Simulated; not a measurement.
Clean, relaxed (100) surface of Ta, space group Fm-3m (No. 225) (top face towards +c; atoms held fixed, by place in the list: 1, 2, 3, 4, 5, 6, 7, 8):

```xyz
16
Lattice="5.9137 0.0000 0.0000 0.0000 5.9137 0.0000 0.0000 0.0000 23.2724" Properties=species:S:1:pos:R:3 pbc="T T T"
Ta    1.4784    1.4784    8.5000
Ta    1.4784    4.4353    8.5000
Ta    4.4353    1.4784    8.5000
Ta    4.4353    4.4353    8.5000
Ta    2.9568    2.9568   10.5908
Ta    2.9568    0.0000   10.5908
Ta    0.0000    2.9568   10.5908
Ta    0.0000    0.0000   10.5908
Ta    4.4353    4.4353   12.8099
Ta    4.4353    1.4784   12.8099
Ta    1.4784    4.4353   12.8099
Ta    1.4784    1.4784   12.8099
Ta    0.0000    0.0000   14.8410
Ta    0.0000    2.9568   14.8410
Ta    2.9568    0.0000   14.8410
Ta    2.9568    2.9568   14.8410
```

All numbers below come from DFT PBE+D3(BJ), scalar-relativistic, plane waves, PAW. Plane waves to 420 eV, a k mesh through Γ of 5×5×1 on the computed 16-atom cell and Gaussian smearing (0.10 eV); no spin polarisation. A dipole correction removes the field between periodic images along c.

Al (atom) is adsorbed on the top face, one adsorbate per 35.0 Å², and relaxed from 2 starting sites (fractions of a and b). The adsorption energy is E(slab + adsorbate) − E(slab) − E(free adsorbate, spin-polarised where open-shell). Heights count from the highest slab atom after relaxation. Δφ is the top face's. Δp counts per cell along +c. Bonded neighbours lie within 1.25 times the sum of covalent radii (1.35 for H) and, on that scale, within 12 % of the closest. With the adsorbate the cell is lengthened along c to keep the vacuum.

```tsv
start	ends at	E_ads (eV)	height (Å)	shortest contact	Δφ (eV)	Δp (e·Å)
top (Ta) at (0.00, 0.00)	(0.00, 0.00), 1 bonded neighbour (Ta)	-2.83	2.56	Al–Ta 2.64 Å	-0.50	+0.095
bridge (Ta-Ta) at (0.00, 0.25)	(0.00, 0.25), 2 bonded neighbours (Ta)	-3.00	2.31	Al–Ta 2.72 Å	-0.31	+0.049
```

Among the sites tried, the lowest end comes from the bridge (Ta-Ta) at (0.00, 0.25) start; other sites may lie lower.

Each end is the local minimum or symmetric point that its start leads to. This isn't the usual crystal structure of Ta. The slab is only 6.3 Å thick, so the energies aren't converged with thickness.

The adsorbed runs have no spin polarisation, so weakly bound open-shell ends lie too high.

Wall times, where recorded: PBE+D3(BJ) cell relaxation, 4 s on 4 threads; PBE+D3(BJ) relaxation (3 runs, 16 to 17 atoms), 88 s to 2.8 min each on 2 to 4 threads; PBE+D3(BJ) single point, 4.4 min on 4 threads. They ran on various Arm Neoverse and Intel Xeon processors (where recorded). Each time covers all that its run computed. Some hosts were shared, so the times are rough. The program was a development build.
